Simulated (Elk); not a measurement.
## Where the states of SrTl lie

```cif
data_structure
_symmetry_space_group_name_H-M 'Pm-3m'
_symmetry_Int_Tables_number 221
_cell_length_a 4.0629
_cell_length_b 4.0629
_cell_length_c 4.0629
_cell_angle_alpha 90.000
_cell_angle_beta 90.000
_cell_angle_gamma 90.000
_cell_volume 67.06
loop_
_atom_site_label
_atom_site_type_symbol
_atom_site_symmetry_multiplicity
_atom_site_Wyckoff_symbol
_atom_site_fract_x
_atom_site_fract_y
_atom_site_fract_z
_atom_site_occupancy
Sr1 Sr 1 a 0.00000 0.00000 0.00000 1
Tl1 Tl 1 b 0.50000 0.50000 0.50000 1
```

The runs use the primitive cell with vectors (4.063, 0.000, 0.000), (0.000, 4.063, 0.000), (0.000, 0.000, 4.063) Å, to which the k mesh refers.

Structure from Materials Project entry mp-2434 (possibly hypothetical), not relaxed further.

No spin–orbit coupling, which matters for the heavy atoms here.

All numbers below come from DFT, PBE, all-electron APW+lo, Dirac cores, scalar-relativistic bands (Elk 11.2.3 with local patches).

The runs use a Γ-centred 7×7×7 k mesh, Fermi–Dirac smearing of 0.0272 eV, R·Kmax = 8 on the mean sphere radius, lmax = 10, no spin polarisation; local orbitals for empty d or f shells were added to the species files; no run of a second program bears this one out, and levels, gaps and moments can depend on Elk's basis and start.

States per eV and cell, averaged over 0.6 eV, from -7.8 to 5.9 eV, with energies (bin centres) from the Fermi level; empty bins are left out. The partial columns, the largest 4 alone, are parts inside the muffin-tin spheres by angular momentum, or the part between the spheres (interstitial), summed over atoms of an element.

```tsv
E (eV)	total	interstitial	Sr d	Tl p	Tl s
-7.6	0.09	0.04	0.00	0.00	0.05
-7.1	0.44	0.18	0.00	0.00	0.24
-6.5	1.16	0.43	0.01	0.01	0.68
-5.9	1.38	0.47	0.02	0.01	0.85
-5.3	0.35	0.11	0.01	0.00	0.23
-4.8	0.04	0.01	0.00	0.00	0.03
-3.0	0.00	0.00	0.00	0.00	0.00
-2.4	0.23	0.16	0.01	0.05	0.00
-1.9	0.64	0.43	0.02	0.13	0.01
-1.3	1.71	1.09	0.10	0.39	0.03
-0.7	1.48	0.92	0.11	0.35	0.03
-0.1	1.24	0.75	0.11	0.30	0.02
0.5	1.21	0.71	0.15	0.26	0.03
1.0	1.28	0.75	0.21	0.23	0.03
1.6	2.00	1.15	0.43	0.28	0.04
2.2	2.54	1.39	0.69	0.34	0.02
2.8	1.43	0.80	0.38	0.16	0.01
3.3	1.21	0.66	0.40	0.05	0.01
3.9	2.72	1.38	1.04	0.04	0.05
4.5	1.98	0.82	0.90	0.02	0.15
5.1	1.55	0.63	0.69	0.05	0.10
5.7	1.73	0.63	0.86	0.17	0.02
```

Q: Which of the resolved shells contributes most within 0.3 eV of the Fermi level?

A: Tl p, with 24 % of all states there; Sr d follows with 10 %.

The Elk run behind this (2 atoms in its input) took 70 s of wall time on one thread of Arm Neoverse V1. The command was `OMP_NUM_THREADS=1 elk`. The host was shared, so the time is rough.
